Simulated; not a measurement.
Crystal: TlCl.

```xyz
2
Lattice="3.8340 0.0000 0.0000 0.0000 3.8340 0.0000 0.0000 0.0000 3.8340" Properties=species:S:1:pos:R:3 pbc="T T T"
Tl    0.0000    0.0000    0.0000
Cl    1.9170    1.9170    1.9170
```

Base run:

| Property | Result |
| --- | --- |
| Program | unnamed code |
| Functional | PBEsol0 |
| Potentials or basis | built-in PAW |
| Cutoff | 420 eV (not typed: the program's choice for these potentials) |
| k mesh | 4 × 4 × 4 |
| Occupations | fermi-dirac, width 0.05 eV |
| Spin | no spin polarisation |

Its results: band gap on the k mesh 3.37 eV, direct; pressure -1.0 GPa.

Q: The run is repeated on the same cell with these changes: functional from PBEsol0 to r2SCAN50; cutoff from 420 eV (not typed: the program's choice for these potentials) to 500 eV (not typed: the program's choice for these potentials). What comes out?

A: Band gap on the k mesh 5.12 eV, direct; pressure 0.3 GPa.

Caveats: spin-orbit coupling is left out, which as a rule narrows the gap of such compounds by several tenths of an eV; the PAW data sets come from PBE, with cores solved anew for the run's functional, which leaves a small shift of forces and pressure; the thresholds are loose for stress.

Wall times with 2 atoms in the input: PBEsol0 band structure, 2.1 min; r2SCAN50 band structure, 3.6 min. They ran on 2 threads of Intel Xeon at 2.5 GHz (Skylake/Cascade Lake). The times give a sense of scale, and aren't a controlled comparison. The hosts were shared with other jobs. The program was a development build.
